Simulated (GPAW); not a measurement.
# In2Au (Fm-3m) in GPAW: convergence with smearing function

Aim: find how far smearing function must go before the results for In2Au settle, at PBE. This setting moves, with any that are tied to it; all else stays.

Program: GPAW 26.7.0. These are calculated values, not measurements. Logs are shortened: lines on timing, memory, paths and dates and some standing lists are left out, and cuts for length are marked. The log counts tension as positive stress, the text compression.

**1. Starting point**

It takes space group Fm-3m (No. 225, cubic). The conventional cell has a = 6.502 Å, b = 6.502 Å, c = 6.502 Å, α = 90.00°, β = 90.00°, γ = 90.00°. Around Au (site symmetry m-3m) lie 8 In at 2.82 Å. In (site symmetry -43m) is surrounded by 4 Au at 2.82 Å.

**2. With smearing function fermi-dirac**

The input, run.py:

```python
from ase.dft.bandgap import bandgap
from ase.io import read, write
from ase.units import GPa
from gpaw import GPAW, PW

atoms = read('POSCAR')

calc = GPAW(mode=PW(600),
            xc='PBE',
            kpts={'size': (6, 6, 6), 'gamma': True},
            occupations={'name': 'fermi-dirac', 'width': 0.1},
            nbands=32,
            convergence={'density': 1e-05, 'energy': 1e-05},
            maxiter=100,
            txt='gpaw.txt')
atoms.calc = calc
energy = atoms.get_potential_energy()
forces = atoms.get_forces()
stress = atoms.get_stress()
calc.write('gs.gpw')
write('result.traj', atoms)
print(f'Energy: {energy:.6f} eV')
print('Forces (eV/A):')
print(forces.round(4))
print('Stress (GPa):', (stress / GPa).round(3))
print('Fermi level:', round(calc.get_fermi_level(), 4), 'eV')
print(f'Gap: {bandgap(calc)[0]:.4f} eV, direct: {bandgap(calc, direct=True)[0]:.4f} eV')
```

The input, POSCAR:

```
In2Au
1.0
    0.0000000000      3.2510000000      3.2510000000
    3.2510000000      0.0000000000      3.2510000000
    3.2510000000      3.2510000000      0.0000000000
Au In
1 2
Direct
    0.0000000000      0.0000000000      0.0000000000
    0.7500000000      0.7500000000      0.7500000000
    0.2500000000      0.2500000000      0.2500000000
```

Potentials or basis: GPAW PAW data sets (gpaw-data 1.2.1), pw.

Launch:

```bash
OMP_NUM_THREADS=1 python run.py
```

gpaw.txt:

```text
__  _  _
 | _ |_)|_||  |
 |__||  | ||/\| - 26.7.0

Input parameters:
  mode=PW(ecut=600.0),
  convergence={'density': 1e-05, 'energy': 1e-05},
  kpts=MonkhorstPack(size=(6, 6, 6), gamma=True),
  maxiter=100,
  nbands=32,
  occupations=Occupations(name='fermi-dirac', width=0.1),
  xc=XC(name='PBE')

Diagonalizing LCAO Hamiltonian
Converting LCAO to pw mode

                      In

            In

       Au

Atoms  # Å, Bohr magnetons
|   | symbol |        x |        y |        z |    initial magnetic moments |
|---|--------|----------|----------|----------|-----------------------------|
| 0 |     Au | 0.000000 | 0.000000 | 0.000000 | ( 0.0000,  0.0000,  0.0000) |
| 1 |     In | 4.876500 | 4.876500 | 4.876500 | ( 0.0000,  0.0000,  0.0000) |
| 2 |     In | 1.625500 | 1.625500 | 1.625500 | ( 0.0000,  0.0000,  0.0000) |

Unit cell  # Å
| periodic |        x |        y |        z |  lengths |    angles |
|----------|----------|----------|----------|----------|-----------|
|      yes | 0.000000 | 3.251000 | 3.251000 | 4.597608 | 60.000000 |
|      yes | 3.251000 | 0.000000 | 3.251000 | 4.597608 | 60.000000 |
|      yes | 3.251000 | 3.251000 | 0.000000 | 4.597608 | 60.000000 |

Number of symmetries: 48
Symmetry operations  # r_c * U_cc + t_c -> r_c
|    | kind |            matrix            |
|----|------|------------------------------|
|  0 |  σ   |  1, 0, 0,  1, 0,-1,  1,-1, 0 |
|  1 |  C2  |  1, 0, 0,  1,-1, 0,  1, 0,-1 |
|  2 |  E   |  1, 0, 0,  0, 1, 0,  0, 0, 1 |
|  3 |  σ   |  1, 0, 0,  0, 0, 1,  0, 1, 0 |
|  4 |  C4  |  1, 0,-1,  1, 0, 0,  1,-1, 0 |
|  5 |  S6  |  1, 0,-1,  1,-1, 0,  1, 0, 0 |
|  6 |  σ   |  1, 0,-1,  0, 1,-1,  0, 0,-1 |
|  7 |  C3  |  1, 0,-1,  0, 0,-1,  0, 1,-1 |
|  8 |  S6  |  1,-1, 0,  1, 0, 0,  1, 0,-1 |
|  9 |  C4  |  1,-1, 0,  1, 0,-1,  1, 0, 0 |
| 10 |  C3  |  1,-1, 0,  0,-1, 1,  0,-1, 0 |
| 11 |  σ   |  1,-1, 0,  0,-1, 0,  0,-1, 1 |
| 12 |  σ   |  0, 1, 0,  1, 0, 0,  0, 0, 1 |
| 13 |  C4  |  0, 1, 0,  0, 1,-1, -1, 1, 0 |
| 14 |  C3  |  0, 1, 0,  0, 0, 1,  1, 0, 0 |
| 15 |  S6  |  0, 1, 0, -1, 1, 0,  0, 1,-1 |
| 16 |  C2  |  0, 1,-1,  1, 0,-1,  0, 0,-1 |
| 17 |  σ   |  0, 1,-1,  0, 1, 0, -1, 1, 0 |
| 18 |  S4  |  0, 1,-1,  0, 0,-1,  1, 0,-1 |
| 19 |  C4  |  0, 1,-1, -1, 1, 0,  0, 1, 0 |
| 20 |  C3  |  0, 0, 1,  1, 0, 0,  0, 1, 0 |
| 21 |  σ   |  0, 0, 1,  0, 1, 0,  1, 0, 0 |
| 22 |  S6  |  0, 0, 1,  0,-1, 1, -1, 0, 1 |
| 23 |  C4  |  0, 0, 1, -1, 0, 1,  0,-1, 1 |
| 24 |  S4  |  0, 0,-1,  1, 0,-1,  0, 1,-1 |
| 25 |  C3  |  0, 0,-1,  0, 1,-1,  1, 0,-1 |
| 26 |  C2  |  0, 0,-1,  0,-1, 0, -1, 0, 0 |
| 27 |  S6  |  0, 0,-1, -1, 0, 0,  0,-1, 0 |
| 28 |  S4  |  0,-1, 1,  1,-1, 0,  0,-1, 0 |
| 29 |  C4  |  0,-1, 1,  0, 0, 1, -1, 0, 1 |
| 30 |  C2  |  0,-1, 1,  0,-1, 0,  1,-1, 0 |
| 31 |  σ   |  0,-1, 1, -1, 0, 1,  0, 0, 1 |
| 32 |  C3  |  0,-1, 0,  1,-1, 0,  0,-1, 1 |
| 33 |  S6  |  0,-1, 0,  0, 0,-1, -1, 0, 0 |
| 34 |  S4  |  0,-1, 0,  0,-1, 1,  1,-1, 0 |
| 35 |  C2  |  0,-1, 0, -1, 0, 0,  0, 0,-1 |
| 36 |  C2  | -1, 1, 0,  0, 1, 0,  0, 1,-1 |
| 37 |  S6  | -1, 1, 0,  0, 1,-1,  0, 1, 0 |
| 38 |  S4  | -1, 1, 0, -1, 0, 1, -1, 0, 0 |
| 39 |  C3  | -1, 1, 0, -1, 0, 0, -1, 0, 1 |
| 40 |  S6  | -1, 0, 1,  0, 0, 1,  0,-1, 1 |
| 41 |  C2  | -1, 0, 1,  0,-1, 1,  0, 0, 1 |
| 42 |  C3  | -1, 0, 1, -1, 1, 0, -1, 0, 0 |
| 43 |  S4  | -1, 0, 1, -1, 0, 0, -1, 1, 0 |
| 44 |  C2  | -1, 0, 0,  0, 0,-1,  0,-1, 0 |
| 45 |  i   | -1, 0, 0,  0,-1, 0,  0, 0,-1 |
| 46 |  σ   | -1, 0, 0, -1, 1, 0, -1, 0, 1 |
| 47 |  C2  | -1, 0, 0, -1, 0, 1, -1, 1, 0 |

BZ-sampling:
  Number of BZ points: 216
  Number of IBZ points: 16

  Monkhorst-Pack size: [6, 6, 6]
  Monkhorst-Pack shift: [0.08333333333333333, 0.08333333333333333, 0.08333333333333333]

K-points  # in reciprocal-cell coordinates
|     |                                coordinates |     weight |
|-----|--------------------------------------------|------------|
|   0 | (  0.00000000,   0.00000000,   0.00000000) | 0.00462963 |
|   1 | (  0.16666667,   0.16666667,   0.00000000) | 0.02777778 |
|   2 | (  0.16666667,   0.16666667,   0.16666667) | 0.03703704 |
|   3 | (  0.33333333,   0.16666667,   0.16666667) | 0.05555556 |
|   4 | (  0.33333333,   0.33333333,  -0.33333333) | 0.05555556 |
|   5 | (  0.33333333,   0.33333333,   0.00000000) | 0.02777778 |
|   6 | (  0.33333333,   0.33333333,   0.16666667) | 0.11111111 |
|   7 | (  0.33333333,   0.33333333,   0.33333333) | 0.03703704 |
|   8 | (  0.50000000,   0.33333333,  -0.33333333) | 0.11111111 |
|   9 | (  0.50000000,   0.33333333,  -0.16666667) | 0.05555556 |
| ... |                                            |            |
|  15 | (  0.50000000,   0.50000000,   0.50000000) | 0.01851852 |

Plane wave coefficients: 2302
Cutoff: 600.0 eV

Spin-components: 1 (collinear spins)
Bands:           32
Projectors:      18
Spin-degeneracy: 2
Datatype:        complex128

Parallelization:
  kpt:    1
  domain: 1
  band:   1

Density:
  Valence electrons: 37.0
  Components: 1
  Grid points: [27 27 27]
  Charge: 0.0  # |e|

Potential:
  Grid points: [27 27 27]

species:
  Au:
    name:    Gold
    Z:       79.0
    valence: 11
    core:    68
    charge:  0.0  # [|e|]
    compensation charges:
      type: gauss
      rc: 0.42  # [Å]
      lmax: 2
    cutoffs:
      filter: 2.33  # [Å]
      core: 2.81  # [Å]
    projectors
    | kind |    occ | energy [eV] | rcut [Å] |
    |------|--------|-------------|----------|
    |   6s |  1.000 |      -5.728 |    1.323 |
    |   6p |  0.000 |      -0.775 |    1.323 |
    |   5d | 10.000 |      -6.891 |    1.323 |
    |    s |        |      21.484 |    1.323 |
    |    p |        |      26.436 |    1.323 |
    |    d |        |      20.321 |    1.323 |

    Using partial waves for Au as LCAO basis

  In:
    name:    Indium
    Z:       49.0
    valence: 13
    core:    36
    charge:  0.0  # [|e|]
    compensation charges:
      type: gauss
      rc: 0.36  # [Å]
      lmax: 2
    cutoffs:
      filter: 2.09  # [Å]
      core: 2.48  # [Å]
    projectors
    | kind |    occ | energy [eV] | rcut [Å] |
    |------|--------|-------------|----------|
    |   5s |  2.000 |      -8.203 |    1.185 |
    |   5p |  1.000 |      -2.521 |    1.244 |
    |   4d | 10.000 |     -18.629 |    1.148 |
    |    s |        |      19.008 |    1.185 |
    |    p |        |      24.691 |    1.244 |
    |    d |        |       8.583 |    1.148 |

    Using partial waves for In as LCAO basis

Reference energy: -836549.110430  # eV

eigensolver:
  PPCG
  Converge bands: occupied
  niter=2

density mixing:
  MSR1-Mixer
  Pratt-step length: 0.05
  Maximum mixing coefficient: 0.75
  Old densities: 10
  SVD Regularization: 0.005
  Good broyden scale: 1.0
  Trust region scale: 1.0
  Backstep threshold: 4.0
  History deletion threshold: 6.0
  Fourier metric: weight=20.0, sigma=0.015

occupation numbers:
  Fermi-Dirac:
    width: 0.1000  # eV

poisson solver:
  ecut: 4800.0  # eV

xc functional:
  name: PBE with 2 nearest neighbor stencil

convergence criteria:
- Maximum integral of absolute [dens]ity change: 1e-05 electrons / valence electron
- Maximum [total energy] change in last 3 cyles: 1e-05 eV / valence electron
- Maximum integral of absolute [eigenst]ate change: 4e-08 eV^2 / valence electron
maximum number of iterations: 100

SCF iterations
|iter     | |      energy | eigst |  dens |
|---------|-|-------------|-------|-------|
|iter:   1| |  -10.249323 | -0.06 |       |
|iter:   2| |  -10.014188 | -2.11 | -1.19 |
|iter:   3| |   -9.446384 | -1.91 | -1.24 |
|iter:   4| |   -9.425960 | -3.13 | -1.70 |
|iter:   5| |   -9.421467 | -3.64 | -2.02 |
|iter:   6| |   -9.421518 | -5.10 | -2.79 |
|iter:   7| |   -9.421540c| -5.63 | -3.27 |
|iter:   8| |   -9.421540c| -7.72c| -4.49 |
|iter:   9| |   -9.421539c| -7.48c| -4.70 |
|iter:  10| |   -9.421539c| -8.30c| -5.53c|

Converged in 10 steps
Energy contributions relative to reference atoms: (reference = -836549.110430)

Energy contributions:
  Kinetic:          16.406550
  Coulomb:         -15.241028
  Zero:              0.490807
  External:          0.000000
  Xc:              -11.058389
  Entropy:          -0.038958
  Spinorbit:         0.000000
  ----------------------------
  Free energy:      -9.441018
  Extrapolated:     -9.421539

dipole moment: (-22.682080, -22.682080, -22.682080)  # |e|*Ang

Fermi level: 7.841
Eigenvalues  # (at kpt = [0.000, 0.000, 0.000])
| band index |      eig [eV] | occ [0-2] |
|------------|---------------|-----------|
|          0 |        -6.981 |     2.000 |
|        ... |               |           |
|          8 |        -6.338 |     2.000 |
|          9 |        -6.338 |     2.000 |
|         10 |        -2.142 |     2.000 |
|         11 |         2.197 |     2.000 |
|         12 |         2.197 |     2.000 |
|         13 |         2.197 |     2.000 |
[... 8 lines left out ...]
|         22 |        11.622 |     0.000 |
|         23 |        12.119 |     0.000 |
|        ... |               |           |
|         31 |        25.448 |     0.000 |

No gap
No difference between direct/indirect transitions

Forces  # eV/Ang
|        x |        y |        z |
|----------|----------|----------|
|  0.00000 |  0.00000 |  0.00000 |  # Au   0
| -0.00000 |  0.00000 | -0.00000 |  # In   1
|  0.00000 | -0.00000 |  0.00000 |  # In   2

Stress tensor  # eV/Ang^3
|         x |         y |         z |
|-----------|-----------|-----------|
| -0.035451 | -0.000000 |  0.000000 |
| -0.000000 | -0.035451 |  0.000000 |
|  0.000000 |  0.000000 | -0.035451 |

# Writing to gs.gpw (mode='')
```

Wall time 30 s (1 thread of Arm Neoverse V1, shared host); peak memory 0.18 GiB.

Results:

| Property | Result |
| --- | --- |
| Free energy | -9.4410 eV |
| Pressure | 5.7 GPa |
| Band gap on the k mesh | none (metal or under the smearing width) |

**3. With smearing function gaussian**

run.py: that of step 2 with these lines changed.

```diff
@@ -10,3 +10,3 @@
             kpts={'size': (6, 6, 6), 'gamma': True},
-            occupations={'name': 'fermi-dirac', 'width': 0.1},
+            occupations={'name': 'methfessel-paxton', 'order': 0, 'width': 0.1},
             nbands=32,
```

POSCAR is that of step 2.

Potentials or basis: GPAW PAW data sets (gpaw-data 1.2.1), pw.

Launch:

```bash
OMP_NUM_THREADS=1 python run.py
```

It took 29 s on 1 thread of Arm Neoverse V1, shared host; peak memory 0.18 GiB.

It converged, with:

* Free energy: -9.4209 eV
* Pressure: 5.7 GPa
* Band gap on the k mesh: none (metal or under the smearing width)

**4. With smearing function marzari-vanderbilt**

run.py: that of step 3 with these lines changed.

```diff
@@ -10,3 +10,3 @@
             kpts={'size': (6, 6, 6), 'gamma': True},
-            occupations={'name': 'methfessel-paxton', 'order': 0, 'width': 0.1},
+            occupations={'name': 'marzari-vanderbilt', 'width': 0.1},
             nbands=32,
```

POSCAR is that of step 3.

Launch:

```bash
OMP_NUM_THREADS=1 python run.py
```

Run time: 29 s. Hardware: 1 thread of Arm Neoverse V1, shared host; peak memory 0.18 GiB.

It converged, with:

```yaml
Free_energy: -9.4158 eV
Pressure: 5.7 GPa
Band_gap_on_the_k_mesh: none (metal or under the smearing width)
```

**5. With smearing function methfessel-paxton**

run.py: that of step 4 with these lines changed.

```diff
@@ -10,3 +10,3 @@
             kpts={'size': (6, 6, 6), 'gamma': True},
-            occupations={'name': 'marzari-vanderbilt', 'width': 0.1},
+            occupations={'name': 'methfessel-paxton', 'width': 0.1, 'order': 1},
             nbands=32,
```

POSCAR is that of step 4.

Launch:

```bash
OMP_NUM_THREADS=1 python run.py
```

Wall time 29 s (1 thread of Arm Neoverse V1, shared host); peak memory 0.18 GiB.

Results (log left out):

```yaml
Free_energy: -9.4157 eV
Pressure: 5.6 GPa
Band_gap_on_the_k_mesh: none (metal or under the smearing width)
```

**6. With smearing function tetrahedron-method**

run.py: that of step 5 with these lines changed.

```diff
@@ -10,3 +10,3 @@
             kpts={'size': (6, 6, 6), 'gamma': True},
-            occupations={'name': 'methfessel-paxton', 'width': 0.1, 'order': 1},
+            occupations={'name': 'tetrahedron-method'},
             nbands=32,
```

POSCAR is that of step 5.

Potentials or basis: GPAW PAW data sets (gpaw-data 1.2.1), pw.

Launch:

```bash
OMP_NUM_THREADS=1 python run.py
```

It took 29 s on 1 thread of Arm Neoverse V1, shared host; peak memory 0.18 GiB.

It converged, with:

| Quantity | Value |
| --- | --- |
| Free energy | -9.1493 eV |
| Pressure | 5.8 GPa |
| Band gap on the k mesh | none (metal or under the smearing width) |

**7. With smearing function improved-tetrahedron-method**

run.py: that of step 6 with these lines changed.

```diff
@@ -10,3 +10,3 @@
             kpts={'size': (6, 6, 6), 'gamma': True},
-            occupations={'name': 'tetrahedron-method'},
+            occupations={'name': 'improved-tetrahedron-method'},
             nbands=32,
```

POSCAR is that of step 6.

Launch:

```bash
OMP_NUM_THREADS=1 python run.py
```

It took 29 s on 1 thread of Arm Neoverse V1, shared host; peak memory 0.18 GiB.

It converged, with:

| Property | Result |
| --- | --- |
| Free energy | -9.4090 eV |
| Pressure | 5.3 GPa |
| Band gap on the k mesh | none (metal or under the smearing width) |

**8. Result**

| smearing function | energy less the tightest run, at zero smearing (meV/atom) | pressure (GPa) | SCF cycles | CPU time (s) | peak memory (GiB) |
| --- | --- | --- | --- | --- | --- |
| fermi-dirac | -4.16 | 5.68 | 10 | 29 | 0.18 |
| gaussian | -2.23 | 5.66 | 10 | 29 | 0.18 |
| marzari-vanderbilt | -2.24 | 5.72 | 10 | 29 | 0.18 |
| methfessel-paxton | -2.04 | 5.63 | 10 | 29 | 0.18 |
| tetrahedron-method | 86.58 | 5.77 | 10 | 29 | 0.18 |
| improved-tetrahedron-method | 0.00 | 5.33 | 10 | 29 | 0.18 |

Not settled before the last step: the energy (to 1 meV/atom), the pressure (to 0.1 GPa). Narrower smearing needs a denser k mesh, so at a fixed mesh the narrowest width isn't the most accurate. The tightest run that finished is the yardstick and may itself not be fully converged.

Caveats: with these Cu and Au data sets, volumes or pressures lay over 1.5 % or 2 GPa off other programs in two to four cells of ten.
